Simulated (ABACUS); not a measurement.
# Li (Im-3m) in ABACUS: further runs

Runs on Li. Level: LDA. Tasks: equation of state.

Everything below comes from runs of ABACUS 3.10.1. Logs are shortened: lines on timing, memory, paths and dates and some standing lists are left out, and cuts for length are marked.

## 1. The crystal as given

The structure is cubic, space group Im-3m (No. 229). The conventional cell has a = 3.509 Å, b = 3.509 Å, c = 3.509 Å, α = 90.00°, β = 90.00°, γ = 90.00°. Li (site symmetry m-3m) is surrounded by 8 Li at 3.04 Å.

## 2. Equation of state, LDA, 20.31 Å³/atom (volume scaled by 0.94)

Input file INPUT:

```
INPUT_PARAMETERS
suffix              Li
calculation         scf
basis_type          lcao
pseudo_dir          ./
orbital_dir         ./
latname             bcc
symmetry            1
dft_functional      pz
ecutwfc             100
pseudo_rcut         10
nspin               1
nbands              6
ks_solver           genelpa
smearing_method     fd
smearing_sigma      0.00367493
scf_thr             1e-07
scf_nmax            100
mixing_type         broyden
mixing_beta         0.7
cal_force           1
cal_stress          1
out_mul             1
```

Input file STRU:

```
ATOMIC_SPECIES
Li 6.9400 Li.upf

NUMERICAL_ORBITAL
Li_confined-atom_8au_3s1p.orb

LATTICE_CONSTANT
6.4962388035

ATOMIC_POSITIONS
Direct

Li
0.0
1
0.0000000000 0.0000000000 0.0000000000 1 1 1
```

Input file KPT:

```
K_POINTS
0
Gamma
10 10 10 0 0 0
```

Potentials or basis: PseudoDojo NC SR 0.4.1 LDA stringent, DZP LCAO (the cutoffs set its grid).

Command:

```bash
$ OMP_NUM_THREADS=1 mpirun -np 4 abacus > log
```

running log:

```text
ABACUS v3.10.1

               Atomic-orbital Based Ab-initio Computation at UStc

 ------------------------------------------------------------------------------------

 READING GENERAL INFORMATION
                           global_out_dir = OUT.Li/
                           global_in_card = INPUT
                               pseudo_dir = ./
                              orbital_dir = ./
                                    DSIZE = 4
                                    GSIZE = 1

 READING UNITCELL INFORMATION
                                    ntype = 1
                  lattice constant (Bohr) = 6.49624
              lattice constant (Angstrom) = 3.43766

 READING ATOM TYPE 1
                               atom label = Li
                      L=0, number of zeta = 3
                      L=1, number of zeta = 1
             number of atom for this type = 1

                        TOTAL ATOM NUMBER = 1
DIRECT COORDINATES
    atom                   x                   y                   z     mag                  vx                  vy                  vz
taud_Li1            0.0000000000        0.0000000000        0.0000000000  0.0000        0.0000000000        0.0000000000        0.0000000000

                          Volume (Bohr^3) = 137.074
                             Volume (A^3) = 20.3123

 Lattice vectors: (Cartesian coordinate: in unit of a_0)
                 +0.5                +0.5                +0.5
                 -0.5                +0.5                +0.5
                 -0.5                -0.5                +0.5
 Reciprocal vectors: (Cartesian coordinate: in unit of 2 pi/a_0)
                   +1                  -0                  +1
                   -1                  +1                  -0
                   +0                  -1                  +1
 The esolver type has been set to : ksdft_lcao

                PAO radial cut off (Bohr) = 10

 Read in pseudopotential file is Li.upf
                     pseudopotential type = NC
          exchange-correlation functional = SLAPWNOGXNOGC
                 nonlocal core correction = 0
                        valence electrons = 3
                                     lmax = 1
                           number of zeta = 2
                     number of projectors = 4
                           L of projector = 0
                           L of projector = 0
                           L of projector = 1
                           L of projector = 1
 XC functional updated to : pz
          exchange-correlation functional = PZ
     initial pseudo atomic orbital number = 2

 SETUP THE ELECTRONS NUMBER
            electron number of element Li = 3
[... 157 lines left out ...]

 SETUP SEARCHING RADIUS FOR PROGRAM TO SEARCH ADJACENT ATOMS
                  longest orb rcut (Bohr) = 8
   longest nonlocal projector rcut (Bohr) = 1.22
                     search radius (Bohr) = 18.4
              searching radius is (Bohr)) = 18.4
         searching radius unit is (Bohr)) = 6.5
                         PeriodicBoundary = 1
                        Radius(unit:lat0) = 2.84
                                   glayer = [ 6, 6, 6 ]
                             glayer_minus = [ 5, 5, 5 ]

Find the coordinate range of the input atom(unit:lat0).
                                  min_tau = [ -7.5, -7.5, -7.5 ]
                                  max_tau = [ 7.5, 7.5, 7.5 ]
                                BoxNumber = [ 11, 11, 11 ]

 SETUP EXTENDED REAL SPACE GRID FOR GRID INTEGRATION
                          real space grid = [ 36, 36, 36 ]
                 big cell numbers in grid = [ 12, 12, 12 ]
             meshcell numbers in big cell = [ 3, 3, 3 ]
                        extended fft grid = [ 21, 21, 21 ]
                dimension of extened grid = [ 55, 55, 55 ]
                            UnitCellTotal = 125
              Atom number in sub-FFT-grid = 1
    Local orbitals number in sub-FFT-grid = 6
                                ParaV.nnr = 1341
                                 init_chg = atomic

 LCAO ALGORITHM --------------- ION=   1  ELEC=   1--------------------------------

 Density error is 0.0174209663016
----------------------------------------------------------
     Energy           Rydberg                 eV
----------------------------------------------------------
 E_KohnSham     -14.4238167702       -196.2460949822
 E_Harris       -14.4527437731       -196.6396670480
 E_Fermi        0.0660265664         0.8983375223
----------------------------------------------------------
[... 58 lines left out ...]
 Density error is 5.8957741785e-08
----------------------------------------------------------
     Energy           Rydberg                 eV
----------------------------------------------------------
 E_KohnSham     -14.4238123153       -196.2460343708
 E_KS(sigma->0) -14.4235804154       -196.2428792103
 E_Harris       -14.4238122179       -196.2460330449
 E_band         -6.6036198743        -89.8468577165
 E_one_elec     -9.9220772359        -134.9967864044
 E_Hartree      3.7934636042         51.6127201729
 E_xc           -3.2528788134        -44.2576867664
 E_Ewald        -5.0418560703        -68.5979710520
 E_entropy(-TS) -0.0004637999        -0.0063103209
 E_descf        0.0000000000         0.0000000000
 E_exx          0.0000000000         0.0000000000
 E_Fermi        0.0645785237         0.8786358909
----------------------------------------------------------

 charge density convergence is achieved
 final etot is -196.24603437 eV
 EFERMI = 0.87863589093 eV

 STATE ENERGY(eV) AND OCCUPATIONS    NSPIN == 1
 1/47 kpoint (Cartesian) = 0.0000 0.0000 0.0000 (580 pws)
       1       -44.6887     0.00200000
       2       -2.68310     0.00200000
       3        15.4879        0.00000
       4        15.4879        0.00000
       5        15.4879        0.00000
       6        36.7432        0.00000
[... 33 lines left out ...]
 6/47 kpoint (Cartesian) = 0.0000 0.50000 0.50000 (571 pws)
       1       -44.6659      0.0120000
       2        1.09714    0.000149906
       3        4.31034    1.86957e-32
       4        11.2383        0.00000
       5        13.6152        0.00000
       6        23.1730        0.00000

[... levels at 41 further k points ...]

 correction force for each atom along direction 1 is 5.61444e-15
 correction force for each atom along direction 2 is 1.26715e-14
 correction force for each atom along direction 3 is -1.02910e-14
------------------------------------------------------------------------------------------
 TOTAL-FORCE (eV/Angstrom)
------------------------------------------------------------------------------------------
                       Li1         0.0000000000         0.0000000000         0.0000000000
------------------------------------------------------------------------------------------

----------------------------------------------------------------
 TOTAL-STRESS (KBAR)
----------------------------------------------------------------
        -7.5210522568        -0.0000000000         0.0000000000
        -0.0000000000        -7.5210522568        -0.0000000000
        -0.0000000000         0.0000000000        -7.5210522568
----------------------------------------------------------------
 TOTAL-PRESSURE: -7.521052 KBAR

 --------------------------------------------
 !FINAL_ETOT_IS -196.2460343707659547 eV
 --------------------------------------------
```

stdout:

```text
ABACUS v3.10.1

               Atomic-orbital Based Ab-initio Computation at UStc

 dft_functional readin is: pz
 dft_functional in pseudopot file is: SLAPWNOGXNOGC
 Please make sure this is what you need
[... 33 lines left out ...]
 GE7     -1.96246034e+02  -8.12064110e-12   5.8958e-08   0.16
----------------------------------------------------------------
 TOTAL-STRESS (KBAR)
----------------------------------------------------------------
        -7.5210522568        -0.0000000000         0.0000000000
        -0.0000000000        -7.5210522568        -0.0000000000
        -0.0000000000         0.0000000000        -7.5210522568
----------------------------------------------------------------
 TOTAL-PRESSURE: -7.521052 KBAR
```

Run time: 1.8 s. Hardware: 4 MPI ranks of Intel Xeon Platinum 8259CL at 2.50GHz (Skylake/Cascade Lake), shared host; peak memory 0.36 GiB.

Results:

```
Free energy            : -196.2460 eV
Pressure               : -0.8 GPa
Band gap on the k mesh : none (metal or under the smearing width)
```

Caveat: the atomic orbitals were generated for these runs and aren't a published set; the basis of atomic orbitals isn't converged, which shifts pressures, moduli and gaps.

## 3. Equation of state, LDA, 21.18 Å³/atom (volume scaled by 0.98)

INPUT is that of step 2.

STRU, as its differences from that of step 2:

```diff
@@ -7,3 +7,3 @@
 LATTICE_CONSTANT
-6.4962388035
+6.5871070590
```

KPT is that of step 2.

Potentials or basis: PseudoDojo NC SR 0.4.1 LDA stringent, DZP LCAO (the cutoffs set its grid).

Command:

```bash
$ OMP_NUM_THREADS=1 mpirun -np 4 abacus > log
```

Wall time 1.9 s (4 MPI ranks of Intel Xeon Platinum 8259CL at 2.50GHz (Skylake/Cascade Lake), shared host); peak memory 0.36 GiB.

Results (log left out):

- Free energy: -196.2406 eV
- Pressure: -1.2 GPa
- Band gap on the k mesh: none (metal or under the smearing width)

Caveat: the atomic orbitals were generated for these runs and aren't a published set; the basis of atomic orbitals isn't converged, which shifts pressures, moduli and gaps.

## 4. Equation of state, LDA, 22.04 Å³/atom (volume scaled by 1.02)

INPUT is that of step 3.

STRU, as its differences from that of step 3:

```diff
@@ -7,3 +7,3 @@
 LATTICE_CONSTANT
-6.5871070590
+6.6755351550
```

KPT is that of step 3.

Command:

```bash
$ OMP_NUM_THREADS=1 mpirun -np 4 abacus > log
```

Run time: 1.7 s. Hardware: 4 MPI ranks of Intel Xeon Platinum 8259CL at 2.50GHz (Skylake/Cascade Lake), shared host; peak memory 0.36 GiB.

Results (log left out):

```yaml
Free_energy: -196.2330 eV
Pressure: -1.6 GPa
Band_gap_on_the_k_mesh: none (metal or under the smearing width)
```

Caveat: the atomic orbitals were generated for these runs and aren't a published set; the basis of atomic orbitals isn't converged, which shifts pressures, moduli and gaps.

## 5. Equation of state, LDA, 22.91 Å³/atom (volume scaled by 1.06)

INPUT is that of step 4.

STRU, as its differences from that of step 4:

```diff
@@ -7,3 +7,3 @@
 LATTICE_CONSTANT
-6.6755351550
+6.7616805941
```

KPT is that of step 4.

Command:

```bash
$ OMP_NUM_THREADS=1 mpirun -np 4 abacus > log
```

It took 1.9 s on 4 MPI ranks of Intel Xeon Platinum 8259CL at 2.50GHz (Skylake/Cascade Lake), shared host; peak memory 0.36 GiB.

It converged, with:

```
Free energy            : -196.2232 eV
Pressure               : -2.0 GPa
Band gap on the k mesh : none (metal or under the smearing width)
```

Caveat: the atomic orbitals were generated for these runs and aren't a published set; the basis of atomic orbitals isn't converged, which shifts pressures, moduli and gaps.

## 6. Equation of state, LDA

Potentials or basis: PseudoDojo NC SR 0.4.1 LDA stringent, DZP LCAO (the cutoffs set its grid).

This step only gathers the single runs of the series.

Results:

```yaml
Equilibrium_volume: "18.86 Å³/atom (rough: see the caveat)"
Bulk_modulus: 10.5 GPa (rough)
```

Energy against volume, from the lowest point:
```
volume (Å³/atom)  energy (meV/atom)
          20.312               0.00
          21.177               5.41
          22.041              13.07
          22.905              22.79
```

Caveat: the atomic orbitals were generated for these runs and aren't a published set; the fit is doubtful: noisy points or a state that changes with volume; the minimum lies near or beyond the end of the volumes run; the basis of atomic orbitals isn't converged, which shifts pressures, moduli and gaps.
